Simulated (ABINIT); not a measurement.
# InP (F-43m) in ABINIT: settings compared

The runs below take InP through equation of state, band structure, with LDA-VWN, PW91, HLE16.

Everything below comes from runs of ABINIT 10.8.3 (patched build). Logs are shortened: lines on timing, memory, paths and dates and some standing lists are left out, and cuts for length are marked. The log counts tension as positive stress, the text compression.

**What was measured.**

A printed reference work, data compilation reports, for a bulk crystal of InP: bulk modulus 71 GPa.

The runs below are set against these values where they give the same quantity.

## (1) Starting point

Symmetry: F-43m, No. 216, cubic system. The conventional cell has a = 5.861 Å, b = 5.861 Å, c = 5.861 Å, α = 90.00°, β = 90.00°, γ = 90.00°. In (site symmetry -43m) has 4 P at 2.54 Å as nearest neighbours. Around P (site symmetry -43m) lie 4 In at 2.54 Å.

## (2) Equation of state, LDA-VWN

The input, run.abi:

```
# Datasets: one volume each
ndtset 7
getwfk -1
scalecart1 3*0.9795861087
scalecart2 3*0.9864848297
scalecart3 3*0.9932883884
scalecart4 3*1.0000000000
scalecart5 3*1.0066227096
scalecart6 3*1.0131594038
scalecart7 3*1.0196128224

# Pseudopotentials
pp_dirpath "./"
pseudos "In.LDA_PW-JTH_sp.xml, P.LDA_PW-JTH.xml"

# Structure
acell 3*1.0 Angstrom
rprim
     0.0000000000     2.9305000000     2.9305000000
     2.9305000000     0.0000000000     2.9305000000
     2.9305000000     2.9305000000     0.0000000000
ntypat 2
znucl 49 15
natom 2
typat 1 2
xred
     0.0000000000     0.0000000000     0.0000000000
     0.7500000000     0.7500000000     0.7500000000

# Plane-wave basis
ecut 20.0
pawecutdg 40.0

# k points
kptopt 1
ngkpt 8 8 8
nshiftk 1
shiftk 0.0 0.0 0.0

# Exchange and correlation
ixc -1007

# Bands and occupations
nband 8
occopt 3
tsmear 0.00183747

# SCF cycle
nstep 100
tolvrs 1.0e-9

# Output
iomode 3
prtwf 1
prtden 0
prteig 0
prtebands 0
enunit 2
```

Potentials or basis: JTH PAW LDA v2.0 sp.

Launch:

```console
> abinit run.abi > log 2>&1
```

run.abo:

```text
.Version 10.8.3 of ABINIT
 DATASET    1 : space group F-4 3 m (#216); Bravais cF (face-center cubic)
================================================================================
 Values of the parameters that define the memory need for DATASET  1.
     intxc =       0    ionmov =       0      iscf =      17    lmnmax =      13
     lnmax =       5     mgfft =      32  mpssoang =       3    mqgrid =    3001
     natom =       2  nloc_mem =       2    nspden =       1   nspinor =       1
    nsppol =       1      nsym =      24    n1xccc =       1    ntypat =       2
    occopt =       3   xclevel =       1
       mpw =        1384          nfft =       32768          nkpt =          29
 PAW method is used; the additional fine FFT grid is defined by:
   mgfftf=        45    nfftf =     91125
================================================================================
================================================================================
[... 71 lines left out ...]
 DATASET    7 : space group F-4 3 m (#216); Bravais cF (face-center cubic)
================================================================================
 Values of the parameters that define the memory need for DATASET  7.
     intxc =       0    ionmov =       0      iscf =      17    lmnmax =      13
     lnmax =       5     mgfft =      36  mpssoang =       3    mqgrid =    3001
     natom =       2  nloc_mem =       2    nspden =       1   nspinor =       1
    nsppol =       1      nsym =      24    n1xccc =       1    ntypat =       2
    occopt =       3   xclevel =       1
       mpw =        1556          nfft =       46656          nkpt =          29
 PAW method is used; the additional fine FFT grid is defined by:
   mgfftf=        48    nfftf =    110592
================================================================================
================================================================================

--------------------------------------------------------------------------------
------------- Echo of variables that govern the present computation ------------
--------------------------------------------------------------------------------
 -outvars: echo values of preprocessed input variables --------
            acell      1.8897261259E+00  1.8897261259E+00  1.8897261259E+00 Bohr
              amu      1.14820000E+02  3.09737620E+01
             ecut      2.00000000E+01 Hartree
           enunit           2
           getwfk          -1
              ixc       -1007
           jdtset        1    2    3    4    5    6    7
         kptrlatt        8    0    0      0    8    0      0    0    8
          kptrlen1     6.13745323E+01
          kptrlen2     6.18067616E+01
          kptrlen3     6.22330286E+01
          kptrlen4     6.26535348E+01
          kptrlen5     6.30684709E+01
          kptrlen6     6.34780179E+01
          kptrlen7     6.38823474E+01
            natom           2
            nband           8
           ndtset           7
            ngfft1         32      32      32
            ngfft2         32      32      32
            ngfft3         32      32      32
            ngfft4         32      32      32
            ngfft5         32      32      32
            ngfft6         32      32      32
            ngfft7         36      36      36
          ngfftdg1         45      45      45
          ngfftdg2         45      45      45
          ngfftdg3         48      48      48
          ngfftdg4         48      48      48
          ngfftdg5         48      48      48
          ngfftdg6         48      48      48
          ngfftdg7         48      48      48
             nkpt          29
            nstep         100
             nsym          24
           ntypat           2
           occopt           3
        pawecutdg      4.00000000E+01 Hartree
           prtden           0
        prtebands           0
           prteig           0
            rprim1     0.0000000000E+00  2.8706770915E+00  2.8706770915E+00
                       2.8706770915E+00  0.0000000000E+00  2.8706770915E+00
                       2.8706770915E+00  2.8706770915E+00  0.0000000000E+00
            rprim2     0.0000000000E+00  2.8908937934E+00  2.8908937934E+00
                       2.8908937934E+00  0.0000000000E+00  2.8908937934E+00
                       2.8908937934E+00  2.8908937934E+00  0.0000000000E+00
            rprim3     0.0000000000E+00  2.9108316222E+00  2.9108316222E+00
                       2.9108316222E+00  0.0000000000E+00  2.9108316222E+00
[... 14 lines left out ...]
           tolvrs      1.00000000E-09
           tsmear      1.83747000E-03 Hartree
            typat      1  2
           useylm           1
           xangst1     0.0000000000E+00  0.0000000000E+00  0.0000000000E+00
                       4.3060156373E+00  4.3060156373E+00  4.3060156373E+00
           xangst2     0.0000000000E+00  0.0000000000E+00  0.0000000000E+00
                       4.3363406902E+00  4.3363406902E+00  4.3363406902E+00
           xangst3     0.0000000000E+00  0.0000000000E+00  0.0000000000E+00
                       4.3662474333E+00  4.3662474333E+00  4.3662474333E+00
           xangst4     0.0000000000E+00  0.0000000000E+00  0.0000000000E+00
                       4.3957500000E+00  4.3957500000E+00  4.3957500000E+00
           xangst5     0.0000000000E+00  0.0000000000E+00  0.0000000000E+00
                       4.4248617757E+00  4.4248617757E+00  4.4248617757E+00
           xangst6     0.0000000000E+00  0.0000000000E+00  0.0000000000E+00
                       4.4535954493E+00  4.4535954493E+00  4.4535954493E+00
           xangst7     0.0000000000E+00  0.0000000000E+00  0.0000000000E+00
                       4.4819630641E+00  4.4819630641E+00  4.4819630641E+00
            xcart1     0.0000000000E+00  0.0000000000E+00  0.0000000000E+00
                       8.1371902484E+00  8.1371902484E+00  8.1371902484E+00
            xcart2     0.0000000000E+00  0.0000000000E+00  0.0000000000E+00
                       8.1944962930E+00  8.1944962930E+00  8.1944962930E+00
            xcart3     0.0000000000E+00  0.0000000000E+00  0.0000000000E+00
                       8.2510118469E+00  8.2510118469E+00  8.2510118469E+00
            xcart4     0.0000000000E+00  0.0000000000E+00  0.0000000000E+00
                       8.3067636180E+00  8.3067636180E+00  8.3067636180E+00
            xcart5     0.0000000000E+00  0.0000000000E+00  0.0000000000E+00
                       8.3617769011E+00  8.3617769011E+00  8.3617769011E+00
            xcart6     0.0000000000E+00  0.0000000000E+00  0.0000000000E+00
                       8.4160756747E+00  8.4160756747E+00  8.4160756747E+00
            xcart7     0.0000000000E+00  0.0000000000E+00  0.0000000000E+00
                       8.4696826975E+00  8.4696826975E+00  8.4696826975E+00
             xred      0.0000000000E+00  0.0000000000E+00  0.0000000000E+00
                       7.5000000000E-01  7.5000000000E-01  7.5000000000E-01
            znucl       49.00000   15.00000

================================================================================

 chkinp: Checking input parameters for consistency, jdtset=   1.

 chkinp: Checking input parameters for consistency, jdtset=   2.
[... 36 lines left out ...]
 getcut: wavevector=  0.0000  0.0000  0.0000  ngfft=  45  45  45
         ecut(hartree)=     40.000   => boxcut(ratio)=   2.01446

--- Pseudopotential description ------------------------------------------------
- pspini: atom type   1  psp file is ./In.LDA_PW-JTH_sp.xml
 Pseudopotential format is: paw10
 basis_size (lnmax)=  5 (lmn_size= 13), orbitals=   0   0   1   1   2
 Spheres core radius: rc_sph= 2.90115454
 Shapefunction is SIN type: shapef(r)=[sin(pi*r/rshp)/(pi*r/rshp)]**2
 Radius for shape functions =  2.20905649
 Compensation charge density is not taken into account in XC energy/potential

- pspini: atom type   2  psp file is ./P.LDA_PW-JTH.xml
 Pseudopotential format is: paw10
 basis_size (lnmax)=  4 (lmn_size=  8), orbitals=   0   0   1   1
 Spheres core radius: rc_sph= 1.60765221
 Shapefunction is SIN type: shapef(r)=[sin(pi*r/rshp)/(pi*r/rshp)]**2
 Radius for shape functions =  1.60765221
 Compensation charge density is not taken into account in XC energy/potential

   2.15944404E+02                                ecore*ucvol(ha*bohr**3)
--------------------------------------------------------------------------------

[... 1083 lines left out ...]
 getcut: wavevector=  0.0000  0.0000  0.0000  ngfft=  36  36  36
         ecut(hartree)=     20.000   => boxcut(ratio)=   2.23940

 getcut : COMMENT -
  Note that boxcut > 2.2 ; recall that boxcut=Gcut(box)/Gcut(sphere) = 2
  is sufficient for exact treatment of convolution.
  Such a large boxcut is a waste : you could raise ecut
  e.g. ecut=   25.074542 Hartrees makes boxcut=2

 Fine grid specifications (used for densities):

 getcut: wavevector=  0.0000  0.0000  0.0000  ngfft=  48  48  48
         ecut(hartree)=     40.000   => boxcut(ratio)=   2.11133
--------------------------------------------------------------------------------
[... 147 lines left out ...]
-Cartesian components of stress tensor (GPa)         [Pressure= -2.8450E+00 GPa]
- sigma(1 1)=  2.84496210E+00  sigma(3 2)=  0.00000000E+00
- sigma(2 2)=  2.84496210E+00  sigma(3 1)=  0.00000000E+00
- sigma(3 3)=  2.84496210E+00  sigma(2 1)=  0.00000000E+00

== END DATASET(S) ==============================================================
================================================================================

 -outvars: echo values of variables after computation  --------
            acell      1.8897261259E+00  1.8897261259E+00  1.8897261259E+00 Bohr
           etotal1    -8.8535458390E+00
           etotal2    -8.8548537487E+00
           etotal3    -8.8557063527E+00
           etotal4    -8.8561544237E+00
           etotal5    -8.8562421380E+00
           etotal6    -8.8560080006E+00
           etotal7    -8.8554872772E+00
            fcart1    -0.0000000000E+00 -0.0000000000E+00 -0.0000000000E+00
                      -0.0000000000E+00 -0.0000000000E+00 -0.0000000000E+00
            fcart2     2.8880148712E-31 -9.6267162375E-32 -9.6267162375E-32
                      -2.8880148712E-31  9.6267162375E-32  9.6267162375E-32
            fcart3     1.4341166632E-31 -4.7803888775E-32 -4.7803888775E-32
                      -1.4341166632E-31  4.7803888775E-32  4.7803888775E-32
            fcart4    -7.5972876225E-31 -6.6476266697E-31  2.2791862867E-30
                       7.5972876225E-31  6.6476266697E-31 -2.2791862867E-30
            fcart5    -0.0000000000E+00 -0.0000000000E+00 -0.0000000000E+00
                      -0.0000000000E+00 -0.0000000000E+00 -0.0000000000E+00
[... 38 lines left out ...]
                       0.0000000000E+00  0.0000000000E+00  0.0000000000E+00
           xangst1     0.0000000000E+00  0.0000000000E+00  0.0000000000E+00
                       4.3060156373E+00  4.3060156373E+00  4.3060156373E+00
           xangst2     0.0000000000E+00  0.0000000000E+00  0.0000000000E+00
                       4.3363406902E+00  4.3363406902E+00  4.3363406902E+00
           xangst3     0.0000000000E+00  0.0000000000E+00  0.0000000000E+00
                       4.3662474333E+00  4.3662474333E+00  4.3662474333E+00
           xangst4     0.0000000000E+00  0.0000000000E+00  0.0000000000E+00
                       4.3957500000E+00  4.3957500000E+00  4.3957500000E+00
           xangst5     0.0000000000E+00  0.0000000000E+00  0.0000000000E+00
                       4.4248617757E+00  4.4248617757E+00  4.4248617757E+00
           xangst6     0.0000000000E+00  0.0000000000E+00  0.0000000000E+00
                       4.4535954493E+00  4.4535954493E+00  4.4535954493E+00
           xangst7     0.0000000000E+00  0.0000000000E+00  0.0000000000E+00
                       4.4819630641E+00  4.4819630641E+00  4.4819630641E+00
             xred      0.0000000000E+00  0.0000000000E+00  0.0000000000E+00
                       7.5000000000E-01  7.5000000000E-01  7.5000000000E-01
 Calculation completed.
```

Run time: 43 s. Hardware: 1 thread of Arm Neoverse V2, shared host; peak memory 0.15 GiB.

Results:

```
Equilibrium volume                      : 25.55 Å³/atom
Bulk modulus                            : 73 GPa
Pressure derivative of the bulk modulus : 4.8
```

Energy against volume, from the lowest point:
| volume (Å³/atom) | energy (meV/atom) |
| --- | --- |
| 23.657 | 36.69 |
| 24.160 | 18.89 |
| 24.663 | 7.29 |
| 25.167 | 1.19 |
| 25.670 | 0.00 |
| 26.173 | 3.19 |
| 26.677 | 10.27 |

Caveat: pressures at fixed basis lie under the slope of the energies; this set keeps more shells in the core, which shifts pressures and gaps.

## (3) Equation of state, PW91

run.abi, as its differences from that of step 2:

```diff
@@ -13,3 +13,3 @@
 pp_dirpath "./"
-pseudos "In.LDA_PW-JTH_sp.xml, P.LDA_PW-JTH.xml"
+pseudos "In.GGA_PBE-JTH_sp.xml, P.GGA_PBE-JTH.xml"
 
@@ -30,3 +30,3 @@
 # Plane-wave basis
-ecut 20.0
+ecut 544.227725 eV
 pawecutdg 40.0
@@ -40,3 +40,3 @@
 # Exchange and correlation
-ixc -1007
+ixc -109134
 
@@ -45,3 +45,3 @@
 occopt 3
-tsmear 0.00183747
+tsmear 0.05 eV
 
@@ -57,2 +57 @@
 prtebands 0
-enunit 2
```

Potentials or basis: JTH PAW PBE v2.0 sp.

Launch:

```console
> abinit run.abi > log 2>&1
```

It took 69 s on 1 thread of Arm Neoverse V2, shared host; peak memory 0.16 GiB.

The run converged. Its results:

```
Equilibrium volume : 27.14 Å³/atom (rough: see the caveat)
Bulk modulus       : 61 GPa (rough)
```

Energy against volume, from the lowest point:
| volume (Å³/atom) | energy (meV/atom) |
| --- | --- |
| 23.657 | 109.94 |
| 24.160 | 76.77 |
| 24.663 | 50.41 |
| 25.167 | 30.16 |
| 25.670 | 15.36 |
| 26.173 | 5.48 |
| 26.677 | 0.00 |

Caveat: the cutoff is too short for stress, so the log's stress isn't used; pressures at fixed basis lie under the slope of the energies; the minimum lies near or beyond the end of the volumes run; the PAW data sets were made with another functional, which shifts forces and pressure a little; this set keeps more shells in the core, which shifts pressures and gaps.

## (4) Band structure, HLE16

The input, run.abi:

```
# Datasets: ground state, then fixed potential
ndtset 2

# Pseudopotentials
pp_dirpath "./"
pseudos "In.GGA_PBE-JTH.xml, P.GGA_PBE-JTH.xml"

# Structure
acell 4.1443528445 4.1443528445 4.1443528445 Angstrom
rprim
     0.0000000000     0.7071067812     0.7071067812
     0.7071067812     0.0000000000     0.7071067812
     0.7071067812     0.7071067812     0.0000000000
ntypat 2
znucl 49 15
natom 2
typat 1 2
xcart
     0.0000000000     0.0000000000     0.0000000000
     8.3067636123     8.3067636123     8.3067636123

# Plane-wave basis
ecut 20.0
pawecutdg 40.0

# Exchange and correlation
ixc -545

# Bands and occupations
occopt 3
tsmear 0.00183747

# SCF cycle
nstep 100

# Output
iomode 3
prtwf 0
prteig 0
prtebands 0
prtden1 1

# Dataset 1
kptopt1 1
ngkpt1 8 8 8
nshiftk1 1
shiftk1 0.0 0.0 0.0
nband1 13
tolvrs1 1.0e-9

# Dataset 2: bands along G-X-W-K-G-L-U-W-L-K
iscf2 -2
getden2 1
nband2 17
nbdbuf2 2
tolwfr2 1.0e-12
kptopt2 -9
ndivsm2 6
prteig2 1
kptbounds2
     0.0000000000     0.0000000000     0.0000000000
     0.5000000000     0.0000000000     0.5000000000
     0.5000000000     0.2500000000     0.7500000000
     0.3750000000     0.3750000000     0.7500000000
     0.0000000000     0.0000000000     0.0000000000
     0.5000000000     0.5000000000     0.5000000000
     0.6250000000     0.2500000000     0.6250000000
     0.5000000000     0.2500000000     0.7500000000
     0.5000000000     0.5000000000     0.5000000000
     0.3750000000     0.3750000000     0.7500000000
```

Potentials or basis: JTH PAW PBE v2.0.

Launch:

```console
> abinit run.abi > log 2>&1
```

It took 61 s on 1 thread of Arm Neoverse V2, shared host; peak memory 0.14 GiB.

The run converged. Its results:

```yaml
Free_energy: -1862.1334 eV
Band_gap_on_the_k_mesh: 1.30 eV, direct
Valence_electrons_inside_the_program's_atomic_spheres: In 11.33; P 1.73
```

Levels at the corners of the path, in eV from the valence-band top:
| point | band 6 | band 7 | band 8 | band 9 | band 10 | band 11 | band 12 | band 13 |
| --- | --- | --- | --- | --- | --- | --- | --- | --- |
| Γ | -11.12 | 0.00 | 0.00 | 0.00 | 1.30 | 4.87 | 4.87 | 4.87 |
| X | -9.16 | -5.27 | -1.91 | -1.91 | 3.08 | 3.19 | 10.07 | 10.07 |
| W | -9.13 | -5.14 | -2.39 | -2.28 | 4.59 | 5.42 | 6.51 | 7.52 |
| K | -9.19 | -5.14 | -2.64 | -1.59 | 3.38 | 5.12 | 8.17 | 8.66 |
| Γ | -11.12 | 0.00 | 0.00 | 0.00 | 1.30 | 4.87 | 4.87 | 4.87 |
| L | -9.73 | -5.08 | -0.80 | -0.80 | 2.22 | 5.65 | 5.65 | 8.60 |
| U | -9.19 | -5.14 | -2.64 | -1.59 | 3.38 | 5.12 | 8.17 | 8.66 |
| W | -9.13 | -5.14 | -2.39 | -2.28 | 4.59 | 5.42 | 6.51 | 7.52 |
| L | -9.73 | -5.08 | -0.80 | -0.80 | 2.22 | 5.65 | 5.65 | 8.60 |
| K | -9.19 | -5.14 | -2.64 | -1.59 | 3.38 | 5.12 | 8.17 | 8.66 |

Caveat: the cutoff is too short for stress, so the log's stress isn't used; the potentials were made for a functional far from this one; the potentials were made for another functional, which shifts forces and pressure; spin-orbit coupling is left out, which moves the levels of the heavy elements.

## (5) Comparison with measurements

Step 2. Against the measured bulk modulus of InP, 71 GPa (a printed reference work, data compilation), the calculated 73 GPa is off by +2.3 %. The fit is for a static lattice scaled at fixed shape and fixed fractional positions.
